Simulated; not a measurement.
Runs of the program on In. Symmetry: I4/mmm, No. 139, tetragonal system. The conventional cell has a = 3.251 Å, b = 3.251 Å, c = 4.947 Å, α = 90.00°, β = 90.00°, γ = 90.00°. In (site symmetry 4/mmm) is surrounded by 12 In at 3.25 to 3.38 Å.

```tsv
task	level	cell	k mesh	gap on the mesh (eV)	pressure (GPa)	relaxed volume (Å³/atom)
relaxation of cell and atoms	revPBE+D3(BJ)	relaxed	11 × 11 × 11	none	0.0	25.68
relaxation of cell and atoms	BLYP+D3(BJ)	relaxed	11 × 11 × 11	none	0.0	26.98
relaxation of cell and atoms	revPBE+D4	relaxed	11 × 11 × 11	none	0.0	26.23
relaxation of cell and atoms	BLYP+D4	relaxed	11 × 11 × 11	none	0.0	(a)
relaxation of cell and atoms	PBEsol+D4	relaxed	11 × 11 × 11	none	0.0	(b)
phonons	LDA	as given	8 × 8 × 8	none	-	-
relaxation of cell and atoms	RPBE+D3(BJ)	relaxed	11 × 11 × 11	none	0.0	20.10
relaxation of cell and atoms	RPBE+D4	relaxed	11 × 11 × 11	none	0.0	26.23
```

Alike in all rows: potentials or basis built-in PAW; no spin polarisation; cutoff (eV) 420; smearing fermi-dirac 0.05 eV.

Problem. Estimate the missing entries.

Solution. (a) 27.79; (b) 24.82.

Caveats: the PAW data sets come from PBE, with cores solved anew for the run's functional, which leaves a small shift of forces and pressure; the plane-wave basis is chosen anew once the cell has moved, so the energies of steps on either side of that aren't comparable (some runs); pairwise dispersion overbinds metals, which lowers pressure and volume (some runs); the volume moved by over 15 % (some runs); the volume moved by -23 % from the deposited cell, more than functionals usually miss (some runs).

A k mesh can miss the band edges, and the runs leave out spin-orbit coupling on In.

A gap of «none» marks a metal or a gap under the smearing width.

Runs at the PBE level aren't shown here.

Timing: 8 timed runs behind this took 6 to 26 s of wall time each (median 15 s), on 2 threads of Arm Neoverse N1. Of these: LDA phonon run, 6 s; revPBE+D4 cell relaxation, 12 s; revPBE+D3(BJ) cell relaxation, 14 s; BLYP+D4 cell relaxation, 15 s; PBEsol+D4 cell relaxation, 20 s; RPBE+D3(BJ) cell relaxation, 26 s. Launch command: `dft run input.yaml --threads 2 --pin off --max-ram 5632MiB --backend cpu --events-out ev --progress --plain --runs-dir out`. This isn't a like-for-like benchmark. The hosts were shared with other jobs. The program was a development build.
